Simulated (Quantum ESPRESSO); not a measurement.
Crystal: NbTe2.

```
Te Nb
1.0
     3.72046    0.00000    0.00000
    -1.86023    3.22202    0.00000
     0.00000    0.00000    7.14827
Te Nb
2 1
Direct
  0.33333 0.66667 0.25437
  0.66667 0.33333 0.74563
  0.00000 0.00000 0.00000
```

Measurements of this composition are mostly on another form, of space group No. 12.

A run of Quantum ESPRESSO 7.5 on this cell left the log below. Logs are shortened: lines on timing, memory, paths and dates and some standing lists are left out, and cuts for length are marked.

```text
This program is part of the open-source Quantum ESPRESSO suite
     for quantum simulation of materials; please cite
[... 6 lines left out ...]
     using ibrav=0 with symmetry is DISCOURAGED, use correct ibrav instead

     K-points division:     npool     =       2
     Subspace diagonalization in iterative solution of the eigenvalue problem:
     a serial algorithm will be used

     G-vector sticks info
     --------------------
     sticks:   dense  smooth     PW     G-vecs:    dense   smooth      PW
     Sum        1417     703    211                82227    29181    4695

     Using Slab Decomposition

     bravais-lattice index     =            0
     lattice parameter (alat)  =       7.0307  a.u.
     unit-cell volume          =     578.2587 (a.u.)^3
     number of atoms/cell      =            3
     number of atomic types    =            2
     number of electrons       =        25.00
     number of Kohn-Sham states=           19
     kinetic-energy cutoff     =      52.0000  Ry
     charge density cutoff     =     414.0000  Ry
     scf convergence threshold =      6.0E-10
     mixing beta               =       0.5000
     number of iterations used =            8  plain     mixing
     energy convergence thresh.=      1.0E-05
     force convergence thresh. =      4.0E-04
     press convergence thresh. =      3.0E-01
     Exchange-correlation= SLA  PW   PSX  PSC
                           (   1   4  10   8   0   0   0)
     nstep                     =           40

     celldm(1)=   7.030658  celldm(2)=   0.000000  celldm(3)=   0.000000
     celldm(4)=   0.000000  celldm(5)=   0.000000  celldm(6)=   0.000000

     crystal axes: (cart. coord. in units of alat)
               a(1) = (   1.000000   0.000000   0.000000 )
               a(2) = (  -0.500000   0.866025   0.000000 )
               a(3) = (   0.000000   0.000000   1.921337 )

     reciprocal axes: (cart. coord. in units 2 pi/alat)
               b(1) = (  1.000000  0.577350 -0.000000 )
               b(2) = (  0.000000  1.154701  0.000000 )
               b(3) = (  0.000000 -0.000000  0.520471 )

     PseudoPot. # 1 for Te read from file:
     te_pbesol_v1.uspp.F.UPF
     Pseudo is Ultrasoft + core correction, Zval =  6.0
[... 432 lines left out ...]
[... 82 further cycles ...]
     iteration #  2     ecut=    52.00 Ry     beta= 0.50
     Davidson diagonalization with overlap
     ethr =  4.33E-04,  avg # of iterations =  2.0

     total energy              =    -170.84097604 Ry
     estimated scf accuracy    <       0.00488418 Ry
[... 57 lines left out ...]
     iteration # 11     ecut=    52.00 Ry     beta= 0.50
     Davidson diagonalization with overlap
     ethr =  1.00E-13,  avg # of iterations =  4.2

     End of self-consistent calculation

          k = 0.0000 0.0000 0.0000 (  2673 PWs)   bands (ev):

   -41.2799 -17.5531 -17.3313 -17.3313  -1.2140   1.7670   6.2489  11.4759
    11.4759  12.4093  13.8158  13.8158  14.7116  15.4908  15.4908  16.8787
    16.8787  18.8530  21.2861

          k =-0.0000-0.0000 0.1523 (  2660 PWs)   bands (ev):

   -41.2799 -17.5536 -17.3313 -17.3313  -0.9930   1.1866   7.2162  11.3273
    11.5467  11.5467  13.7830  13.7830  14.8896  14.8978  14.8978  17.7288
    17.7288  19.1502  21.8706

          k = 0.0000 0.0000-0.3047 (  2678 PWs)   bands (ev):
[... 55 lines left out ...]
   -41.2564 -17.5927 -17.4890 -17.3906   0.9513   2.3578   7.3715   7.6224
     9.9312  10.7203  11.3376  13.0711  13.5460  15.6826  15.8661  16.3108
    17.3134  17.4291  19.3480

          k =-0.0000-0.6279-0.0000 (  2624 PWs)   bands (ev):

   -41.2524 -17.6362 -17.4776 -17.4007   1.8484   2.1508   6.3423   8.4245
     9.7914  10.3026  11.2324  11.9990  12.5781  15.5538  15.8817  17.3683
    18.7273  18.8496  18.9161

          k =-0.0000-0.6279 0.1523 (  2640 PWs)   bands (ev):

   -41.2524 -17.6361 -17.4778 -17.4007   1.5823   2.5147   6.5512   7.5340
     9.8361  10.7587  10.9142  12.7504  12.8760  15.8816  15.8966  17.2881
    17.3990  17.6277  19.8572

          k =-0.0000-0.6279-0.3047 (  2648 PWs)   bands (ev):

   -41.2524 -17.6360 -17.4780 -17.4007   1.4438   2.7670   6.7545   7.0297
     9.4196  10.5127  11.6216  12.9758  13.7643  15.8761  16.2073  16.4225
    16.6405  17.6957  19.3522

          k = 0.1359 0.2355 0.0000 (  2647 PWs)   bands (ev):
[... 115 lines left out ...]
   -41.2524 -17.6118 -17.4781 -17.4257   1.6302   2.3560   7.1545   7.8742
     9.6497  10.0971  10.6945  11.4025  14.1549  14.9720  16.1052  16.6611
    18.2118  19.2876  20.2536

     the Fermi energy is    13.8003 ev

!    total energy              =    -170.84125111 Ry
     estimated scf accuracy    <          3.3E-12 Ry
     smearing contrib. (-TS)   =      -0.00110702 Ry
     internal energy E=F+TS    =    -170.84014409 Ry

     The total energy is F=E-TS. E is the sum of the following terms:
     one-electron contribution =     -38.67364078 Ry
     hartree contribution      =      32.68041177 Ry
     xc contribution           =     -47.55304861 Ry
     ewald contribution        =    -117.29386648 Ry

     convergence has been achieved in  11 iterations

     Forces acting on atoms (cartesian axes, Ry/au):

     atom    1 type  1   force =    -0.00000000   -0.00000000    0.00003829
     atom    2 type  1   force =     0.00000000    0.00000000   -0.00003829
     atom    3 type  2   force =     0.00000000    0.00000000    0.00000000

     Total force =     0.000054     Total SCF correction =     0.000000

     Computing stress (Cartesian axis) and pressure

          total   stress  (Ry/bohr**3)                   (kbar)     P=      199.86
   0.00135845  -0.00000000   0.00000000          199.83       -0.00        0.00
  -0.00000000   0.00135845   0.00000000           -0.00      199.83        0.00
   0.00000000   0.00000000   0.00135905            0.00        0.00      199.92

=------------------------------------------------------------------------------=
   JOB DONE.
=------------------------------------------------------------------------------=
```

What input gives this log?

Relaxation of cell and atoms with PBEsol, no spin polarisation. The files as run (others can give the same):

pw.in
```
&CONTROL
  calculation = 'vc-relax'
  prefix = 'pwscf'
  outdir = './tmp'
  pseudo_dir = './pseudo'
  tprnfor = .true.
  tstress = .true.
  disk_io = 'low'
  nstep = 40
  forc_conv_thr = 0.0004
  etot_conv_thr = 1d-05
/
&SYSTEM
  ibrav = 0
  nat = 3
  ntyp = 2
  ecutwfc = 52
  ecutrho = 414
  nbnd = 19
  occupations = 'smearing'
  smearing = 'fd'
  degauss = 0.00367493
/
&ELECTRONS
  conv_thr = 6d-10
  electron_maxstep = 120
  mixing_beta = 0.5
/
&IONS
  ion_dynamics = 'bfgs'
/
&CELL
  cell_dynamics = 'bfgs'
  press = 200
  press_conv_thr = 0.3
/
ATOMIC_SPECIES
Te   127.6000 te_pbesol_v1.uspp.F.UPF
Nb    92.9064 nb_pbesol_v1.uspp.F.UPF
CELL_PARAMETERS angstrom
   3.7204640793    0.0000000000    0.0000000000
  -1.8602320396    3.2220164065    0.0000000000
   0.0000000000    0.0000000000    7.1482664684
ATOMIC_POSITIONS crystal
Te     0.3333333333    0.6666666667    0.2543677700
Te     0.6666666667    0.3333333333    0.7456322300
Nb     0.0000000000    0.0000000000    0.0000000000
K_POINTS automatic
8 8 4 0 0 0
```

Potentials or basis: GBRV 1.5 PBEsol.
The run is started by
```bash
$ OMP_NUM_THREADS=1 mpirun -n 2 pw.x -nk 2 -in pw.in > pw.out
```

Caveat: this functional lacks dispersion, which binds the layers, so the pressure and a relaxed spacing across them are unreliable.

The PBEsol cell relaxation behind this (3 atoms in its input) needed 4.1 min (wall time) on 2 MPI ranks of Arm Neoverse V2. The host was shared with other jobs.
